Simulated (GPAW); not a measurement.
# ZnCdS2 (P-4m2) in GPAW: convergence with smearing function

Aim: find how far smearing function must go before the results for ZnCdS2 settle, at PBE. This setting moves, with any that are tied to it; all else stays.

Program: GPAW 26.7.0. These are calculated values, not measurements. Logs are shortened: lines on timing, memory, paths and dates and some standing lists are left out, and cuts for length are marked. The log counts tension as positive stress, the text compression.

### Step 1. The structure

The structure is tetragonal, space group P-4m2 (No. 115). The conventional cell has a = 3.954 Å, b = 3.954 Å, c = 5.719 Å, α = 90.00°, β = 90.00°, γ = 90.00°. Cd (site symmetry -4m2) has 4 S at 2.53 Å as nearest neighbours. Zn (site symmetry -4m2) is surrounded by 4 S at 2.35 Å. S (site symmetry 2mm) is surrounded by 2 Zn at 2.35 Å and 2 Cd at 2.53 Å.

The cell comes from a database or a generator and needn't be the stable form of this composition.

### Step 2. With smearing function fermi-dirac

The input, run.py:

```python
from ase import Atoms
from ase.dft.bandgap import bandgap
from ase.io import write
from ase.units import GPa
from gpaw import GPAW, PW

atoms = Atoms(['Cd', 'Zn', 'S', 'S'],
              cell=[[3.95435425, 0.0, 0.0],
                    [0.0, 3.95435425, 0.0],
                    [0.0, 0.0, 5.71911689]],
              scaled_positions=[[0.5, 0.5, 0.0],
                                [0.0, 0.0, 0.5],
                                [0.0, 0.5, 0.72357906],
                                [0.5, 0.0, 0.27642094]],
              pbc=True)

calc = GPAW(mode=PW(600),
            xc='PBE',
            kpts={'size': (4, 4, 3), 'gamma': True},
            occupations={'name': 'fermi-dirac', 'width': 0.1},
            nbands=31,
            convergence={'density': 1e-05, 'energy': 1e-05},
            maxiter=100,
            txt='gpaw.txt')
atoms.calc = calc
energy = atoms.get_potential_energy()
forces = atoms.get_forces()
stress = atoms.get_stress()
calc.write('gs.gpw')
write('result.traj', atoms)
print(f'Energy: {energy:.6f} eV')
print('Forces (eV/A):')
print(forces.round(4))
print('Stress (GPa):', (stress / GPa).round(3))
print('Fermi level:', round(calc.get_fermi_level(), 4), 'eV')
print(f'Gap: {bandgap(calc)[0]:.4f} eV, direct: {bandgap(calc, direct=True)[0]:.4f} eV')
```

Potentials or basis: GPAW PAW data sets (gpaw-data 1.2.1), pw.

The run is started by

```console
OMP_NUM_THREADS=1 python run.py
```

Run time: 25 s. Hardware: 1 thread of Arm Neoverse V1, shared host; peak memory 0.18 GiB.

It converged, with:

```yaml
Free_energy: -13.1722 eV
Pressure: 1.5 GPa
Largest_force: 0.089 eV/Å
Band_gap_on_the_k_mesh: 1.41 eV, direct
```

### Step 3. With smearing function gaussian

run.py: that of step 2 with these lines changed.

```diff
@@ -19,3 +19,3 @@
             kpts={'size': (4, 4, 3), 'gamma': True},
-            occupations={'name': 'fermi-dirac', 'width': 0.1},
+            occupations={'name': 'methfessel-paxton', 'order': 0, 'width': 0.1},
             nbands=31,
```

Potentials or basis: GPAW PAW data sets (gpaw-data 1.2.1), pw.

The run is started by

```console
OMP_NUM_THREADS=1 python run.py
```

It took 25 s on 1 thread of Arm Neoverse V1, shared host; peak memory 0.18 GiB.

Results (log left out):

```yaml
Free_energy: -13.1721 eV
Pressure: 1.5 GPa
Largest_force: 0.089 eV/Å
Band_gap_on_the_k_mesh: 1.41 eV, direct
```

### Step 4. With smearing function marzari-vanderbilt

run.py: that of step 3 with these lines changed.

```diff
@@ -19,3 +19,3 @@
             kpts={'size': (4, 4, 3), 'gamma': True},
-            occupations={'name': 'methfessel-paxton', 'order': 0, 'width': 0.1},
+            occupations={'name': 'marzari-vanderbilt', 'width': 0.1},
             nbands=31,
```

The run is started by

```console
OMP_NUM_THREADS=1 python run.py
```

It took 27 s on 1 thread of Arm Neoverse V1, shared host; peak memory 0.18 GiB.

The run converged. Its results:

```
Free energy            : -13.1714 eV
Pressure               : 1.5 GPa
Largest force          : 0.089 eV/Å
Band gap on the k mesh : 1.41 eV, direct
```

### Step 5. With smearing function methfessel-paxton

run.py: that of step 4 with these lines changed.

```diff
@@ -19,3 +19,3 @@
             kpts={'size': (4, 4, 3), 'gamma': True},
-            occupations={'name': 'marzari-vanderbilt', 'width': 0.1},
+            occupations={'name': 'methfessel-paxton', 'width': 0.1, 'order': 1},
             nbands=31,
```

The run is started by

```console
OMP_NUM_THREADS=1 python run.py
```

It took 28 s on 1 thread of Arm Neoverse V1, shared host; peak memory 0.19 GiB.

The run converged. Its results:

| Quantity | Value |
| --- | --- |
| Free energy | -13.1719 eV |
| Pressure | 1.5 GPa |
| Largest force | 0.089 eV/Å |
| Band gap on the k mesh | 1.41 eV, direct |

### Step 6. With smearing function tetrahedron-method

run.py: that of step 5 with these lines changed.

```diff
@@ -19,3 +19,3 @@
             kpts={'size': (4, 4, 3), 'gamma': True},
-            occupations={'name': 'methfessel-paxton', 'width': 0.1, 'order': 1},
+            occupations={'name': 'tetrahedron-method'},
             nbands=31,
```

Potentials or basis: GPAW PAW data sets (gpaw-data 1.2.1), pw.

The run is started by

```console
OMP_NUM_THREADS=1 python run.py
```

It took 27 s on 1 thread of Arm Neoverse V1, shared host; peak memory 0.19 GiB.

It converged, with:

- Free energy: -13.1721 eV
- Pressure: 1.5 GPa
- Largest force: 0.089 eV/Å
- Band gap on the k mesh: 1.41 eV, direct

### Step 7. With smearing function improved-tetrahedron-method

run.py: that of step 6 with these lines changed.

```diff
@@ -19,3 +19,3 @@
             kpts={'size': (4, 4, 3), 'gamma': True},
-            occupations={'name': 'tetrahedron-method'},
+            occupations={'name': 'improved-tetrahedron-method'},
             nbands=31,
```

The run is started by

```console
OMP_NUM_THREADS=1 python run.py
```

Wall time 26 s (1 thread of Arm Neoverse V1, shared host); peak memory 0.19 GiB.

It converged, with:

* Free energy: -13.1721 eV
* Pressure: 1.5 GPa
* Largest force: 0.089 eV/Å
* Band gap on the k mesh: 1.41 eV, direct

### Step 8. With smearing function fixed

run.py: that of step 7 with these lines changed.

```diff
@@ -19,3 +19,3 @@
             kpts={'size': (4, 4, 3), 'gamma': True},
-            occupations={'name': 'improved-tetrahedron-method'},
+            occupations={'width': 0.0},
             nbands=31,
```

Potentials or basis: GPAW PAW data sets (gpaw-data 1.2.1), pw.

The run is started by

```console
OMP_NUM_THREADS=1 python run.py
```

gpaw.txt:

```text
__  _  _
 | _ |_)|_||  |
 |__||  | ||/\| - 26.7.0

Input parameters:
  mode=PW(ecut=600.0),
  convergence={'density': 1e-05, 'energy': 1e-05},
  kpts=MonkhorstPack(size=(4, 4, 3), gamma=True),
  maxiter=100,
  nbands=31,
  occupations=Occupations(width=0.0),
  xc=XC(name='PBE')

Diagonalizing LCAO Hamiltonian
Converting LCAO to pw mode
   .---------.
  /|         |
 * |         |
 |S|         |
 | |         |
 Zn|         |
 | |         |
 | .--S------.
 |/    Cd   /
 *---------*

Atoms  # Å, Bohr magnetons
|   | symbol |        x |        y |        z |    initial magnetic moments |
|---|--------|----------|----------|----------|-----------------------------|
| 0 |     Cd | 1.977177 | 1.977177 | 0.000000 | ( 0.0000,  0.0000,  0.0000) |
| 1 |     Zn | 0.000000 | 0.000000 | 2.859558 | ( 0.0000,  0.0000,  0.0000) |
| 2 |      S | 0.000000 | 1.977177 | 4.138233 | ( 0.0000,  0.0000,  0.0000) |
| 3 |      S | 1.977177 | 0.000000 | 1.580884 | ( 0.0000,  0.0000,  0.0000) |

Unit cell  # Å
| periodic |        x |        y |        z |  lengths |    angles |
|----------|----------|----------|----------|----------|-----------|
|      yes | 3.954354 | 0.000000 | 0.000000 | 3.954354 | 90.000000 |
|      yes | 0.000000 | 3.954354 | 0.000000 | 3.954354 | 90.000000 |
|      yes | 0.000000 | 0.000000 | 5.719117 | 5.719117 | 90.000000 |

Number of symmetries: 8
Symmetry operations  # r_c * U_cc + t_c -> r_c
|   | kind |            matrix            |
|---|------|------------------------------|
| 0 |  E   |  1, 0, 0,  0, 1, 0,  0, 0, 1 |
| 1 |  σ   |  1, 0, 0,  0,-1, 0,  0, 0, 1 |
| 2 |  C2  |  0, 1, 0,  1, 0, 0,  0, 0,-1 |
| 3 |  S4  |  0, 1, 0, -1, 0, 0,  0, 0,-1 |
| 4 |  S4  |  0,-1, 0,  1, 0, 0,  0, 0,-1 |
| 5 |  C2  |  0,-1, 0, -1, 0, 0,  0, 0,-1 |
| 6 |  σ   | -1, 0, 0,  0, 1, 0,  0, 0, 1 |
| 7 |  C2  | -1, 0, 0,  0,-1, 0,  0, 0, 1 |

BZ-sampling:
  Number of BZ points: 48
  Number of IBZ points: 12

  Monkhorst-Pack size: [4, 4, 3]
  Monkhorst-Pack shift: [0.125, 0.125, 0.0]

K-points  # in reciprocal-cell coordinates
|     |                                coordinates |     weight |
|-----|--------------------------------------------|------------|
|   0 | (  0.00000000,   0.00000000,   0.00000000) | 0.02083333 |
|   1 | (  0.00000000,   0.00000000,   0.33333333) | 0.04166667 |
|   2 | (  0.25000000,   0.00000000,   0.00000000) | 0.08333333 |
|   3 | (  0.25000000,   0.00000000,   0.33333333) | 0.16666667 |
|   4 | (  0.25000000,   0.25000000,   0.00000000) | 0.08333333 |
|   5 | (  0.25000000,   0.25000000,   0.33333333) | 0.16666667 |
|   6 | (  0.50000000,   0.00000000,   0.00000000) | 0.04166667 |
|   7 | (  0.50000000,   0.00000000,   0.33333333) | 0.08333333 |
|   8 | (  0.50000000,   0.25000000,   0.00000000) | 0.08333333 |
|   9 | (  0.50000000,   0.25000000,   0.33333333) | 0.16666667 |
| ... |                                            |            |
|  11 | (  0.50000000,   0.50000000,   0.33333333) | 0.04166667 |

Plane wave coefficients: 2998
Cutoff: 600.0 eV

Spin-components: 1 (collinear spins)
Bands:           31
Projectors:      22
Spin-degeneracy: 2
Datatype:        complex128

Parallelization:
  kpt:    1
  domain: 1
  band:   1

Density:
  Valence electrons: 36.0
  Components: 1
  Grid points: [24 24 35]
  Charge: 0.0  # |e|

Potential:
  Grid points: [24 24 35]

species:
  Cd:
    name:    Cadmium
    Z:       48.0
    valence: 12
    core:    36
    charge:  0.0  # [|e|]
    compensation charges:
      type: gauss
      rc: 0.38  # [Å]
      lmax: 2
    cutoffs:
      filter: 2.12  # [Å]
      core: 2.62  # [Å]
    projectors
    | kind |    occ | energy [eV] | rcut [Å] |
    |------|--------|-------------|----------|
    |   5s |  2.000 |      -5.655 |    1.191 |
    |   5p |  0.000 |      -1.186 |    1.228 |
    |   4d | 10.000 |     -11.739 |    1.164 |
    |    s |        |      21.556 |    1.191 |
    |    p |        |      26.026 |    1.228 |
    |    d |        |      15.473 |    1.164 |

    Using partial waves for Cd as LCAO basis

  Zn:
    name:    Zinc
    Z:       30.0
    valence: 12
    core:    18
    charge:  0.0  # [|e|]
    compensation charges:
      type: gauss
      rc: 0.37  # [Å]
      lmax: 2
    cutoffs:
      filter: 2.14  # [Å]
      core: 2.28  # [Å]
    projectors
    | kind |    occ | energy [eV] | rcut [Å] |
    |------|--------|-------------|----------|
    |   4s |  2.000 |      -5.977 |    1.286 |
    |   4p |  0.000 |      -1.117 |    1.270 |
    |   3d | 10.000 |     -10.142 |    1.180 |
    |    s |        |      21.234 |    1.286 |
    |    p |        |      26.095 |    1.270 |
    |    d |        |      17.070 |    1.180 |

    Using partial waves for Zn as LCAO basis

  S:
    name:    Sulfur
    Z:       16.0
    valence: 6
    core:    10
    charge:  0.0  # [|e|]
    compensation charges:
      type: gauss
      rc: 0.24  # [Å]
      lmax: 2
    cutoffs:
      filter: 1.77  # [Å]
      core: 1.66  # [Å]
    projectors
    | kind |    occ | energy [eV] | rcut [Å] |
    |------|--------|-------------|----------|
    |   3s |  2.000 |     -17.254 |    0.974 |
    |   3p |  4.000 |      -7.008 |    0.979 |
    |    s |        |       9.957 |    0.974 |
    |    p |        |      20.203 |    0.979 |
    |    d |        |       0.000 |    0.900 |

    Using partial waves for S as LCAO basis

Reference energy: -222749.684784  # eV

eigensolver:
  PPCG
  Converge bands: occupied
  niter=2

density mixing:
  MSR1-Mixer
  Pratt-step length: 0.05
  Maximum mixing coefficient: 0.75
  Old densities: 10
  SVD Regularization: 0.005
  Good broyden scale: 1.0
  Trust region scale: 1.0
  Backstep threshold: 4.0
  History deletion threshold: 6.0
  Fourier metric: weight=20.0, sigma=0.015

occupation numbers:
  # Zero width

poisson solver:
  ecut: 4800.0  # eV

xc functional:
  name: PBE with 2 nearest neighbor stencil

convergence criteria:
- Maximum integral of absolute [dens]ity change: 1e-05 electrons / valence electron
- Maximum [total energy] change in last 3 cyles: 1e-05 eV / valence electron
- Maximum integral of absolute [eigenst]ate change: 4e-08 eV^2 / valence electron
maximum number of iterations: 100

SCF iterations
|iter     | |      energy | eigst |  dens |
|---------|-|-------------|-------|-------|
|iter:   1| |  -14.080930 | -0.08 |       |
|iter:   2| |  -13.878484 | -1.77 | -1.15 |
|iter:   3| |  -13.173289 | -1.34 | -1.19 |
|iter:   4| |  -13.173142 | -2.64 | -1.76 |
|iter:   5| |  -13.172714 | -3.30 | -2.16 |
|iter:   6| |  -13.172074 | -3.74 | -2.54 |
|iter:   7| |  -13.172128 | -5.03 | -3.24 |
|iter:   8| |  -13.172144c| -5.72 | -3.63 |
|iter:   9| |  -13.172144c| -7.04 | -4.36 |
|iter:  10| |  -13.172144c| -7.61c| -4.93 |
|iter:  11| |  -13.172144c| -8.23c| -5.42c|

Converged in 11 steps
Energy contributions relative to reference atoms: (reference = -222749.684784)

Energy contributions:
  Kinetic:          29.308631
  Coulomb:         -25.907113
  Zero:              0.204713
  External:          0.000000
  Xc:              -16.778376
  Entropy:           0.000000
  Spinorbit:         0.000000
  ----------------------------
  Free energy:     -13.172144
  Extrapolated:    -13.172144

dipole moment: (-20.133442, -20.133442, -18.778886)  # |e|*Ang

Fermi level: 4.385
Eigenvalues  # (at kpt = [0.000, 0.000, 0.000])
| band index |      eig [eV] | occ [0-2] |
|------------|---------------|-----------|
|          0 |        -9.072 |     2.000 |
|        ... |               |           |
|         10 |        -2.157 |     2.000 |
|         11 |        -2.101 |     2.000 |
|         12 |        -0.660 |     2.000 |
|         13 |         1.606 |     2.000 |
|         14 |         1.606 |     2.000 |
|         15 |         3.489 |     2.000 |
[... 8 lines left out ...]
|         24 |        13.282 |     0.000 |
|         25 |        14.855 |     0.000 |
|        ... |               |           |
|         30 |        16.978 |     0.000 |

Gap: 1.414 eV
Transition (v -> c):
  (s=0, k=0, n=17, [0.00, 0.00, 0.00]) -> (s=0, k=0, n=18, [0.00, 0.00, 0.00])
No difference between direct/indirect transitions

Forces  # eV/Ang
|       x |       y |        z |
|---------|---------|----------|
| 0.00000 | 0.00000 |  0.00000 |  # Cd   0
| 0.00000 | 0.00000 |  0.00000 |  # Zn   1
| 0.00000 | 0.00000 |  0.08872 |  # S    2
| 0.00000 | 0.00000 | -0.08872 |  # S    3

Stress tensor  # eV/Ang^3
|         x |         y |         z |
|-----------|-----------|-----------|
| -0.010472 |  0.000000 |  0.000000 |
|  0.000000 | -0.010472 |  0.000000 |
|  0.000000 |  0.000000 | -0.007947 |

# Writing to gs.gpw (mode='')
```

Run time: 25 s. Hardware: 1 thread of Arm Neoverse V1, shared host; peak memory 0.18 GiB.

What came out:

* Free energy: -13.1721 eV
* Pressure: 1.5 GPa
* Largest force: 0.089 eV/Å
* Band gap on the k mesh: 1.41 eV, direct

### Step 9. The series at a glance

```
          smearing function  energy less the tightest run, at zero smearing (meV/atom)  SCF cycles  CPU time (s)  peak memory (GiB)
                fermi-dirac                                                       0.01          11            25               0.18
                   gaussian                                                       0.00          11            25               0.18
         marzari-vanderbilt                                                       0.18          11            27               0.18
          methfessel-paxton                                                       0.04          11            28               0.19
         tetrahedron-method                                                       0.00          11            27               0.19
improved-tetrahedron-method                                                       0.00          11            26               0.19
                      fixed                                                       0.00          11            25               0.18
```

Against the tightest run, the energy stays within 1 meV/atom from fermi-dirac on. The tightest run that finished is the yardstick and may itself not be fully converged.
